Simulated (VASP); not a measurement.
# W7S16 (a cell with a defect) in VASP: further runs, part 2 of 2

VASP 6.6.1. The steps go on from the part before.

## 3. Single point, PBEsol, collinear spin, ferromagnetic start

Contents of INCAR:

```
PREC     = Accurate       # precision mode
ENCUT    = 350            # plane-wave cutoff, eV
EDIFF    = 1E-5           # SCF threshold, eV
ISMEAR   = 0              # smearing method
SIGMA    = 0.03           # smearing width, eV
LREAL    = Auto         
LASPH    = T              # aspherical terms in the spheres
NELM     = 120            # most SCF steps
ALGO     = Normal         # electronic algorithm
ISIF     = 2              # what is computed and relaxed
LWAVE    = F              # write WAVECAR
LCHARG   = F              # write CHGCAR
ISPIN    = 2              # spin polarisation
MAGMOM   = 0 0 0 0 0 0 0 0 0 0 0 0.17 0.17 0.17 0 0 0 0 0 0.17 0.17 0.17 0 # initial moments
LORBIT   = 11             # projections on sites
LMAXMIX  = 4              # l up to which the mixer works
GGA      = PS             # functional
NELECT   = 195.0        
ISYM     = 0            
KPAR     = 4
```

Contents of KPOINTS:

```
regular mesh
0
Gamma
  3 3 2
```

Contents of POSCAR:

```
W7S16                                   
1.0
    6.3064000000      0.0000000000      0.0000000000
   -3.1532000000      5.4615026064      0.0000000000
    0.0000000000      0.0000000000     12.3230000000
  W               S             
     7    16
Direct
     0.1820632679083213    0.8424451043524656    0.2500878015719276
     0.6566307932136140    0.3263343520306722    0.2486778753695550
     0.6566835742250469    0.8343581491562932    0.2517936619324169
     0.3332845257642703    0.1673375626145366    0.7499859640855825
     0.3331791046172321    0.6675693297302623    0.7505395163851368
     0.8335171168091846    0.1675112127821748    0.7502176304099311
     0.8335321268502158    0.6676031752190784    0.7502321025942920
     0.1668636678779216    0.3345185965962717    0.6229777249870081
     0.1667871260892977    0.8336341472712920    0.6228018139517127
     0.6672744403186786    0.3344469779881385    0.6230914968442393
     0.6660264179500385    0.8338665731755198    0.6228298810829455
     0.3102335952468509    0.1965051481446064    0.1405814411913144
     0.3588115919784943    0.7187117332628959    0.1103317904008907
     0.8336024721660196    0.1832668182590987    0.1282664618762918
     0.8388157193064252    0.6753182428968406    0.1271657545192211
     0.1667423909899786    0.3339649032642233    0.8774862746056665
     0.1666382545155524    0.8348690088792784    0.8776230154694372
     0.6662129815801491    0.3336682319223713    0.8776822647041812
     0.6671327329553297    0.8344213824363761    0.8773980422677784
     0.3550353900481163    0.1437892594372022    0.3889062807003747
     0.3080248206423782    0.6141269828625124    0.3582295546126072
     0.8250773693698695    0.1507252162672973    0.3745644133854196
     0.8389425195770047    0.6670978914505983    0.3731222370520626
```

Potentials or basis: VASP PAW PBE potentials, release 64 (W_sv, S).

Launch:

```
cat potpaw_PBE.64/W_sv/POTCAR potpaw_PBE.64/S/POTCAR > POTCAR
mpirun -np 4 vasp_std > vasp.out
```

It took 7.7 min on 4 MPI ranks of Intel Xeon Platinum 8488C (Sapphire Rapids), shared host; peak memory 0.65 GiB.

The run converged. Its results:

| Item | Value |
| --- | --- |
| Free energy | -175.2572 eV |
| Largest force | 0.162 eV/Å |
| Band gap on the k mesh | none (metal or under the smearing width) |
| Net moment | 0.30 μB per cell |
| Site moments | W +0.03, +0.04, +0.05, +0.00; S +0.00, -0.00, +0.02, +0.01 μB |
| Valence electrons inside the program's atomic spheres | W 12.07, 12.10; S 3.71, 3.70, 3.69, 3.68 |

Forces in eV/Å, atoms in the order of the input:
```
W    0.062  0.008  0.025
W    0.054  0.152  0.013
W    0.046 -0.008 -0.004
W   -0.006  0.012 -0.007
W    0.006 -0.005 -0.007
W   -0.001  0.004 -0.005
W   -0.001 -0.004 -0.002
S   -0.002 -0.005 -0.001
S   -0.006 -0.007  0.011
S   -0.003 -0.003  0.000
S    0.008 -0.003 -0.006
S   -0.103  0.061  0.032
S   -0.007  0.046  0.011
S    0.055 -0.057 -0.065
S   -0.050 -0.042  0.018
S    0.001  0.000  0.006
S   -0.003 -0.003  0.003
S   -0.005  0.015  0.008
S    0.005  0.002  0.003
S    0.040 -0.035 -0.026
S   -0.012 -0.146 -0.021
S   -0.001  0.050  0.028
S   -0.076 -0.032 -0.016
```

Levels at points of the mesh, in eV from the Fermi level:
Spin up:
```tsv
k point	band 95	band 96	band 97	band 98	band 99	band 100	band 101	band 102
(0.00, 0.00, 0.00)	-0.97	-0.70	-0.67	-0.11	0.30	0.93	1.50	1.50
(0.00, 0.00, 0.50)	-1.01	-0.68	-0.64	-0.08	0.30	0.95	1.50	1.50
```
Spin down:
```
           k point  band 94  band 95  band 96  band 97  band 98  band 99  band 100  band 101
(0.00, 0.00, 0.00)    -1.25    -0.96    -0.68    -0.63    -0.08     0.32      0.96      1.50
(0.00, 0.00, 0.50)    -1.14    -1.00    -0.64    -0.61    -0.05     0.33      0.99      1.50
```

Caveat: the k mesh is coarse (spacing up to 0.38 Å⁻¹), so the values aren't converged; the cell is charged against a uniform background, so pressure and absolute levels hang on convention; the PAW data sets were made with another functional, which shifts forces and pressure a little.

## 4. Single point, LDA, collinear spin, ferromagnetic start

INCAR: that of step 3 with these lines changed.

```diff
@@ -15,4 +15,4 @@
 LORBIT   = 11             # projections on sites
+NUPDOWN  = 1              # fixed moment
 LMAXMIX  = 4              # l up to which the mixer works
-GGA      = PS             # functional
 NELECT   = 195.0
```

KPOINTS is that of step 3.

POSCAR is that of step 3.

Potentials or basis: VASP PAW LDA potentials, release 64 (W_sv, S).

Launch:

```
cat potpaw_LDA.64/W_sv/POTCAR potpaw_LDA.64/S/POTCAR > POTCAR
mpirun -np 4 vasp_std > vasp.out
```

It took 6.8 min on 4 MPI ranks of Intel Xeon Platinum 8488C (Sapphire Rapids), shared host; peak memory 0.53 GiB.

The run converged. Its results:

```
Free energy                                           : -182.6876 eV
Largest force                                         : 0.190 eV/Å
Net moment                                            : 1.00 μB per cell
Site moments                                          : W +0.13, +0.11, +0.00; S +0.00, +0.05, +0.07, +0.03, +0.01, +0.06 μB
Valence electrons inside the program's atomic spheres : W 12.09, 12.12, 12.11; S 3.72, 3.71, 3.70, 3.69
```

Forces on the atoms (eV/Å):
```
W   -0.025 -0.007 -0.002
W   -0.001  0.031 -0.029
W    0.008 -0.005  0.024
W   -0.007  0.007 -0.007
W    0.001 -0.003 -0.005
W    0.000  0.003 -0.004
W    0.003 -0.001 -0.001
S   -0.002 -0.004  0.184
S   -0.006 -0.002  0.190
S   -0.005 -0.006  0.177
S    0.010  0.000  0.179
S    0.084 -0.026  0.116
S   -0.006  0.044  0.146
S   -0.070 -0.051  0.100
S    0.000 -0.005  0.176
S    0.002 -0.001 -0.180
S    0.002 -0.005 -0.178
S   -0.003  0.015 -0.179
S    0.001  0.000 -0.176
S    0.057 -0.037 -0.135
S    0.005  0.091 -0.098
S   -0.039 -0.025 -0.123
S   -0.009 -0.012 -0.177
```

Caveat: the k mesh is coarse (spacing up to 0.38 Å⁻¹), so the values aren't converged; the cell is charged against a uniform background, so pressure and absolute levels hang on convention; the total moment is fixed, so each spin has its own Fermi level. Spin-orbit coupling is left out, which matters for the levels of W.

## 5. The runs side by side

| task | level | potentials or basis | fixed moment (μB) | cell | moment (μB) | largest force (eV/Å) |
| --- | --- | --- | --- | --- | --- | --- |
| relaxation of the atoms | PBEsol | VASP PAW PBE potentials, release 64 (W_sv, S) | 1 | atoms relaxed from: atoms moved at random, drawn with an rms of 0.05 Å | 1.00 | 0.03 |
| single point | PBEsol | VASP PAW PBE potentials, release 64 (W_sv, S) | - | as given | 0.30 | 0.16 |
| single point | LDA | VASP PAW LDA potentials, release 64 (W_sv, S) | 1 | as given | 1.00 | 0.19 |

Alike in all rows: spin collinear, ferromagnetic start; k mesh 3 × 3 × 2; cutoff (eV) 350; smearing gaussian 0.03 eV; the mesh is coarse, so values aren't converged.

Caveats: all runs use coarse meshes; the cell is charged against a uniform background, so pressure and absolute levels hang on convention; the PAW data sets were made with another functional, which shifts forces and pressure a little (some runs); the total moment is fixed, so each spin has its own Fermi level (some runs).

Absolute energies hang on the potentials; compare differences alone.
